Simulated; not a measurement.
# BP (P6_3mc): reference runs

How does BP come out in PBE? The cell is run as given.

Program: an electronic-structure code. These are calculated values, not measurements. Logs are shortened: lines on timing, memory, paths and dates and some standing lists are left out, and cuts for length are marked.

## Step 1: The crystal as given

The structure is hexagonal, space group P6_3mc (No. 186). The conventional cell has a = 3.188 Å, b = 3.188 Å, c = 5.290 Å, α = 90.00°, β = 90.00°, γ = 120.00°. P (site symmetry 3m) is surrounded by 4 B at 1.96 to 1.98 Å. Around B (site symmetry 3m) lie 4 P at 1.96 to 1.98 Å.

Measurements of this composition are mostly on another form, of space group No. 216.

## Step 2: Single point, PBE

The input, input.yaml:

```yaml
crystal:
  lattice:
    - [3.1883156361, 0.0, 0.0]
    - [-1.5941578181, 2.7611623362, 0.0]
    - [0.0, 0.0, 5.29007353]
  atoms:
    - { symbol: P, position: [0.3333333333, 0.6666666667, 0.37459266] }
    - { symbol: P, position: [0.6666666667, 0.3333333333, 0.87459266] }
    - { symbol: B, position: [0.3333333333, 0.6666666667, 0.00040734] }
    - { symbol: B, position: [0.6666666667, 0.3333333333, 0.50040734] }
kpoints:
  mp_grid: { grid: [10, 10, 5] }
scf:
  occupations: { method: fermi_dirac, width: 0.05 }
hamiltonian:
  xc: pbe
  pseudopotentials: { kind: all_electron, lapw: { basis_error: 0.001 } }
output:
  forces: true
  stress: true
  eigenvalues: true
  populations: true
```

Potentials or basis: all-electron LAPW, scalar-relativistic.

Launch:

```console
$ dft run input.yaml --threads 2 --pin off --max-ram 6144MiB --backend cpu --events-out ev --progress --plain --runs-dir out
```

Log:

```text
Warning: RAYON_NUM_THREADS=2 ignored (pool sized by the plan → 2); use --threads N
P: projections on atomic orbitals take those of the free atom 1s2 2s2 2p6 3s2 3p3, of charge +0.00 (hamiltonian.pseudopotentials.projection_atoms)
B: projections on atomic orbitals take those of the free atom 1s2 2s2 2p1, of charge +0.00 (hamiltonian.pseudopotentials.projection_atoms)
LAPW: plane waves up to 8.624 Å⁻¹, error target 1.0e-3 eV per atom; small_component_spin mean_spin; B in spheres of 0.904 Å, 5 of its electrons in bands, Dirac shells []; P in spheres of 1.053 Å, 13 of its electrons in bands, Dirac shells [] (how accurate: hamiltonian.pseudopotentials.lapw.basis_error, Limitations)
Engine: dft, aarch64-unknown-linux-gnu
Pseudopotentials: kind: all_electron
Pseudopotential: P, LAPW, valence charge 13, lapw/all_electron/scalar/gaussian/P, Koelling and Harmon's equation, gaussian nucleus
Pseudopotential: B, LAPW, valence charge 5, lapw/all_electron/scalar/gaussian/B, Koelling and Harmon's equation, gaussian nucleus
Functional definition: PBE
  parameter kappa = 0.804
  parameter beta = 0.06672455060314922
  exchange = pbe_x(kappa = kappa, mu = beta*pi^2/3)
  correlation = pbe_c(beta = beta)
Crystal: 4 atoms, lattice volume = 46.571 Å³
Basis set: ecut = 283.3458579906428 eV, 537 PW (Γ), exchange–correlation at level 2
Bands: 22, of which v1, the nominal top of the filled ones, is band 18 counted from 1 (17 counted from 0)
Symmetry: 12 space group operations
Space group: P63mc (ITA 186), of the structure as read, at distance tolerance 3.6e-5 Å
k-points: 42 of 500 (time reversal used)
Non-local potential: P, projectors of the file, none
Non-local potential: B, projectors of the file, none
Initial density: superposition of atomic densities (chi_scale 0.1, normalization cell, long waves kept (reshape's long-wave potential 0.00 eV rms))
Initial wavefunctions: plane waves of lowest kinetic energy (no species holds an atomic orbital)
Functional: x = pbe(κ = 0.804, μ = 0.2195149727645171), c = pbe(β = 0.06672455060314922)
iter 1 solved again at ethr=1.07e-2 eV; its pass at ethr=1.00e-1 eV (dr2=3.86e0 eV) is discarded
SCF iter   1: F=—  HF=-19973.357367 eV  |F-HF|=—  |Δ(HF+E_count)|=         —  Δρ=8.62e-2  dr2=3.87e0  ethr=1.07e-2  ⟨swp⟩=2.0  Hψ=6780  notcnv=0
preconditioner: auto → Resta (q_TF=auto, 2.614 Å⁻¹)  ε∞=5.0  [insulator: Δε(μ)=1.926 eV  Ē_g=10.936 eV  σ=0.050 eV  W_gap=1.00  n_scr=22 (ndim 8)  ℏωp=21.8 eV  f_vac=0.000  D(μ)=0.00/eV (n_scr^D=0)  ε∞_Penn≈5.0]
SCF iter   2: F=—  HF=-19972.250499 eV  |F-HF|=—  |Δ(HF+E_count)|=    1.11e0  Δρ=4.16e-2  dr2=8.83e-1  ethr=1.07e-2  ⟨swp⟩=2.3  Hψ=2491  notcnv=0
SCF iter   3: F=—  HF=-19972.013438 eV  |F-HF|=—  |Δ(HF+E_count)|=   2.37e-1  Δρ=1.40e-2  dr2=1.18e-1  ethr=2.45e-3  ⟨swp⟩=3.0  Hψ=2564  notcnv=0
iter 4 solved again at ethr=9.88e-6 eV; its pass at ethr=3.27e-4 eV (dr2=3.56e-3 eV) is discarded
SCF iter   4: F=—  HF=-19971.994278 eV  |F-HF|=—  |Δ(HF+E_count)|=         —  Δρ=2.53e-3  dr2=3.51e-3  ethr=9.88e-6  ⟨swp⟩=2.0  Hψ=4470  notcnv=0
the basis was enlarged: its passes take 285.7 KiB over the memory plan, 2 of 2 planned eigensolver slots
SCF iter   5: F=—  HF=-19971.996817 eV  |F-HF|=—  |Δ(HF+E_count)|=   2.54e-3  Δρ=6.56e-4  dr2=1.70e-4  ethr=9.76e-6  ⟨swp⟩=3.0  Hψ=2578  notcnv=0
SCF iter   6: F=—  HF=-19971.997058 eV  |F-HF|=—  |Δ(HF+E_count)|=   2.40e-4  Δρ=1.63e-4  dr2=1.15e-5  ethr=4.72e-7  ⟨swp⟩=3.0  Hψ=2648  notcnv=0
SCF iter   7: F=—  HF=-19971.997084 eV  |F-HF|=—  |Δ(HF+E_count)|=   2.61e-5  Δρ=2.65e-5  dr2=3.05e-7  ethr=3.20e-8  ⟨swp⟩=3.0  Hψ=2646  notcnv=0
SCF iter   8: F=-19971.997084 eV  HF=-19971.997084 eV  |F-HF|=3.20e-8  |Δ(HF+E_count)|=   5.15e-7  Δρ=7.92e-6  dr2=2.59e-8  ethr=8.47e-10  ⟨swp⟩=3.0  Hψ=2601  notcnv=0
SCF 1 converged in 8 iterations: F = -19971.997084 eV  dr2 = 2.59e-8
SCF converged after 8 iterations
Free energy (F): -19971.997084 eV
Harris-Foulkes:  -19971.997084 eV  (|F-HF|=3.20e-8)
Internal energy: -19971.997084 eV  (E = F + TS)
E sigma→0 (E₀):  -19971.997084 eV
Entropy (-TS):   -0.000000 eV (-0.000 meV/atom)
Fermi energy:    11.104177 eV
--- Per-component energies (eV) ---
  E_band       = -2526.637763
  E_kinetic    = 20032.728455
  E_xc         = -1487.392984
  E_electrostatic = -38517.332555  (all electrons and nuclei)
  E_smearing   = -0.000000  (= −TS)
  E_closure    = 0.000000  (closes the sum)
  E_atoms      = -19946.222652  (free atoms, spherical and without spin; not in F)
  Σ components = -19971.997084   (vs F -19971.997084, Δ=0.00e0)
  Basis errors (estimates in eV, not in F): energy 6.4e-4 per atom: plane waves 5.9e-4 (3.6e-4 summed), levels above the bands 2.1e-37, relativity 9.3e-9, radial functions 4.8e-5, core shells 3.5e-13; eigenvalues (radial functions only) 2.9e-6; not estimated: angular momenta, meshes, grids; target (lapw.basis_error) 1.0e-3; muffin-tin radii B 0.904 Å, P 1.053 Å
--- Forces (eV/Å), atoms counted from 1 ---
  atom   1  P      0.00000000     0.00000000    -0.00444704
  atom   2  P     -0.00000000    -0.00000000    -0.00444704
  atom   3  B      0.00000000     0.00000000     0.00443764
  atom   4  B     -0.00000000    -0.00000000     0.00443764
  max |Σ_I F_I| component: 1.88e-5 eV/Å
--- Stress (GPa, compression-positive) ---
        1.714825      -0.000000       0.000000
       -0.000000       1.714825       0.000000
        0.000000       0.000000       1.462577
  P = ⅓ Tr σ = 1.6307 GPa (16.307 kbar)
--- Band table (eV; the first three rows and the last of 42) ---
  k-point 0: bands = ["-162.7114", "-162.7114", "-158.1253", "-158.1253", "-108.6052", "-108.6051", "-108.5998", "-108.5998", "-108.5998", "-108.5998", "-5.2530", "-2.0150", "1.1801", "8.4353", "8.4353", "10.1156", "10.5540", "10.5540", "13.3027", "13.3027", "13.7552", "13.7694"]
  k-point 1: bands = ["-162.7114", "-162.7114", "-158.1253", "-158.1253", "-108.6051", "-108.6051", "-108.5998", "-108.5998", "-108.5998", "-108.5998", "-5.0760", "-2.6725", "2.1621", "8.5758", "8.5758", "8.8252", "10.2317", "10.2317", "13.6095", "13.6095", "13.8623", "14.2276"]
  k-point 2: bands = ["-162.7114", "-162.7114", "-158.1253", "-158.1253", "-108.6051", "-108.6051", "-108.5998", "-108.5998", "-108.5998", "-108.5998", "-4.5523", "-3.7124", "4.1551", "6.4968", "8.9802", "8.9802", "9.5853", "9.5853", "14.1085", "14.2980", "14.2980", "14.3632"]
  k-point 41: bands = ["-162.7114", "-162.7114", "-158.1253", "-158.1253", "-108.6051", "-108.6051", "-108.5999", "-108.5999", "-108.5999", "-108.5998", "-0.9573", "-0.5896", "1.8309", "2.1931", "3.9143", "4.6630", "7.2228", "7.6712", "13.7680", "14.0078", "14.6385", "16.6446"]
--- Löwdin populations: 4 sites ---
  site symbol       q [e]
     0      P     14.3072
     1      P     14.3072
     2      B      5.6333
     3      B      5.6333
  spilling = 0.002978 (of n_electrons = 40.000000)
```

Run time: 9.1 s. Hardware: 2 threads of Arm Neoverse V2, shared host; peak memory 0.3 GiB.

Results:

```yaml
Free_energy: -19971.9971 eV
Pressure: 1.6 GPa
Largest_force: 0.004 eV/Å
Band_gap_on_the_k_mesh: 1.17 eV, indirect (least direct gap 2.75 eV)
Loewdin_charges: P +0.69; B -0.63 e
```

Forces in eV/Å, atoms in the order of the input:
```
P    0.000  0.000 -0.004
P    0.000  0.000 -0.004
B    0.000  0.000  0.004
B    0.000  0.000  0.004
```

Caveat: an odd mesh through Γ misses points on the zone boundary, where band edges often lie.
